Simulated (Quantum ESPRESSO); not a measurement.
Runs of Quantum ESPRESSO 7.5 on HgS. The structure is cubic, space group F-43m (No. 216). Conventional cell: a = 5.852 Å, b = 5.852 Å, c = 5.852 Å, α = 90.00°, β = 90.00°, γ = 90.00°. Around Hg (site symmetry -43m) lie 4 S at 2.53 Å. Around S (site symmetry -43m) lie 4 Hg at 2.53 Å. Measurements of this composition are mostly on another form, of space group No. 152.

```tsv
task	level	potentials or basis	spin	cell	k mesh	cutoff (eV)	smearing	dos occupations	other keys	mesh quality	gap on the mesh (eV)	pressure (GPa)
single point	PBEsol	GBRV 1.5 PBE	off	as given	8 × 8 × 8	612	cold 0.2 eV	-	diagonalization = cg; startingwfc = random	not flagged	none	(b)
projected density of states	AM05	PseudoDojo 0.4.1 SR PBE standard	off	as given	8 × 8 × 8	898	fixed	tetrahedra_opt	-	not flagged	none	(a)
single point	PBE	SG15 PBE 1.2	off	as given	4 × 4 × 4	898	fermi-dirac 0.05 eV	-	-	coarse	none	4.6
single point	PBEint+D2	PseudoDojo 0.4 FR PBE stringent	SOC, no magnetisation	volume scaled by 1.04	8 × 8 × 8	1225	methfessel-paxton 0.05 eV	-	-	not flagged	0.10	-5.8
real-space fields	PW91	PseudoDojo 0.5 SR PBE standard	off	cell strained at random at fixed volume	8 × 8 × 8	1225	cold 0.05 eV	-	-	not flagged	0.05	4.3
```

Problem. Estimate the missing entries.

Solution. (a) 1.4; (b) 1.1.

Caveats: some runs use coarse meshes; the potentials were made for another functional, which shifts forces and pressure (some runs); this smearing can shift energies of a crystal with a gap (some runs); D2 keeps the scale fitted for PBE (some runs); spin-orbit coupling is left out, which moves the levels of the heavy elements (some runs).

A k mesh can miss the band edges, and rows without SOC leave out spin-orbit coupling on Hg.

A gap of «none» marks a metal or a gap under the smearing width.

The runs don't all hold the same shells in valence.

Cost: 5 timed runs behind this (inputs of 2 atoms) took 7.8 s to 7.5 min of wall time each (median 1.7 min), on 1 to 2 threads or MPI ranks of Arm Neoverse V1. Among them: PBE single point, 7.8 s on 2 MPI ranks; PBEsol single point, 44 s on one thread; PBEint+D2 single point with spin-orbit coupling, 4.4 min on one thread. The times give a sense of scale, and aren't a controlled comparison. The hosts were shared, so the times are rough.
